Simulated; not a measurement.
# ZrO: the cost of one run

Program: an electronic-structure code. Level of theory: DFT, scalar-relativistic, functionals as named in each step. These are calculated values, not measurements.

1 further run of the same task is left out (it didn't finish).

### 1 The starting structure

It takes space group Fm-3m (No. 225, cubic). The conventional cell has a = 4.620 Å, b = 4.620 Å, c = 4.620 Å, α = 90.00°, β = 90.00°, γ = 90.00°. Zr (site symmetry m-3m) is surrounded by 6 O at 2.31 Å. O (site symmetry m-3m) has 6 Zr at 2.31 Å as nearest neighbours.

Coordinates:

```cif
data_structure
_symmetry_space_group_name_H-M 'Fm-3m'
_symmetry_Int_Tables_number 225
_cell_length_a 4.6200
_cell_length_b 4.6200
_cell_length_c 4.6200
_cell_angle_alpha 90.000
_cell_angle_beta 90.000
_cell_angle_gamma 90.000
_cell_volume 98.61
loop_
_atom_site_label
_atom_site_type_symbol
_atom_site_symmetry_multiplicity
_atom_site_Wyckoff_symbol
_atom_site_fract_x
_atom_site_fract_y
_atom_site_fract_z
_atom_site_occupancy
Zr1 Zr 4 a 0.00000 0.00000 0.00000 1
O1 O 4 b 0.50000 0.00000 0.00000 1
```

The file gives the conventional cell by its symmetry; the runs use the cell typed in the input.

Atoms are numbered in the order of the input: Zr1, O2.

### 2 LDA, LAPW

Input file input.yaml:

```yaml
crystal:
  lattice:
    - [0.0, 2.31, 2.31]
    - [2.31, 0.0, 2.31]
    - [2.31, 2.31, 0.0]
  atoms:
    - { symbol: Zr, position: [0.0, 0.0, 0.0] }
    - { symbol: O, position: [0.5, 0.5, 0.5] }
kpoints:
  mp_grid: { grid: [10, 10, 10] }
  band_path:
    path:
      - [0.0, 0.0, 0.0]
      - [0.5, 0.0, 0.5]
      - [0.625, 0.25, 0.625]
      - [0.375, 0.375, 0.75]
      - [0.0, 0.0, 0.0]
      - [0.5, 0.5, 0.5]
      - [0.5, 0.25, 0.75]
      - [0.5, 0.0, 0.5]
    npoints: 5
scf:
  occupations: { method: fermi_dirac, width: 0.02 }
hamiltonian:
  xc: lda
  pseudopotentials: { kind: all_electron, lapw: { basis_error: 0.0005 } }
output:
  forces: true
  stress: true
  eigenvalues: true
```

Started as:

```bash
dft run input.yaml --threads 1 --pin off --max-ram 2048MiB --backend cpu --events-out ev --progress --plain --runs-dir out
```

What time and memory should one allow on 1 thread of Arm Neoverse V2, shared host?

About 12 s, with a peak of 0.31 GiB.
